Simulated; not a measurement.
Magnetic states of Sr2MnO4

```yaml
crystal:
  lattice:
    - [-3.78700, 3.78700, 12.49600]
    - [1.89350, -1.89350, 6.24800]
    - [1.89350, 1.89350, -6.24800]
  atoms:
    - { symbol: Sr, position: [0.17800, 0.35600, 0.00000] }
    - { symbol: Sr, position: [0.32200, 0.64400, 0.00000] }
    - { symbol: Mn, position: [0.00000, 0.00000, 0.00000] }
    - { symbol: O, position: [0.25000, 0.00000, 0.50000] }
    - { symbol: O, position: [0.00000, 0.50000, 0.50000] }
    - { symbol: O, position: [0.07850, 0.15700, 0.00000] }
    - { symbol: O, position: [0.42150, 0.84300, 0.00000] }
    - { symbol: Sr, position: [0.67800, 0.35600, 0.00000] }
    - { symbol: Sr, position: [0.82200, 0.64400, 0.00000] }
    - { symbol: Mn, position: [0.50000, 0.00000, 0.00000] }
    - { symbol: O, position: [0.75000, 0.00000, 0.50000] }
    - { symbol: O, position: [0.50000, 0.50000, 0.50000] }
    - { symbol: O, position: [0.57850, 0.15700, 0.00000] }
    - { symbol: O, position: [0.92150, 0.84300, 0.00000] }
```

Method: PBE, PAW datasets, plane waves to 420 eV, 4×8×8 Γ-centred mesh, fermi-dirac occupations of width 0.050 eV. The atoms are fixed and numbered as listed; spin is collinear, without spin-orbit coupling.

The cycle has several fixed points for this cell. Moments (μB):

```
state   Mn3   Mn10  other atoms together  size of the net moment a cell
    A  0.00   0.00                  0.00                           0.00
    B  2.29  -2.29                  0.00                           0.00
    C  2.33   2.33                  0.50                           6.00
```

Site moments are taken in small spheres that don't touch (radius about 0.4 of the atom's shortest bond), so those of the magnetic atoms read low, and they needn't add up to the net moment. State A was run without spin polarisation.

Q: Which state has the lowest energy at zero smearing, and how far up are the others?

A: State B (antiparallel, compensated) is lowest; C (parallel moments) lies 9.3 meV above it, A (without moments) lies 162 meV above it, all counted an atom of the cell.

Q: How much does the cell gain by forming moments?

A: 162 meV an atom of the cell, or 1134 meV for each Mn atom, against state A, which has none. A run without spin would miss this and give wrong energies and forces. That state isn't the paramagnet, which keeps its moments, so this is no ordering energy.

The cell is that of a Crystallography Open Database entry, unchanged but doubled along one cell vector so that moments can oppose.

Caveats: only orders that fit this cell and collinear spins were tried, so the true order may need a larger cell or canted moments; atoms and cell are not relaxed, and each state would relax in its own way; semilocal functionals without U often misplace the states of 3d oxides, halides and chalcogenides; the k mesh is coarse, so differences of a few meV are uncertain where a state is a metal; one start a pattern, so a lower state of the same pattern may exist.
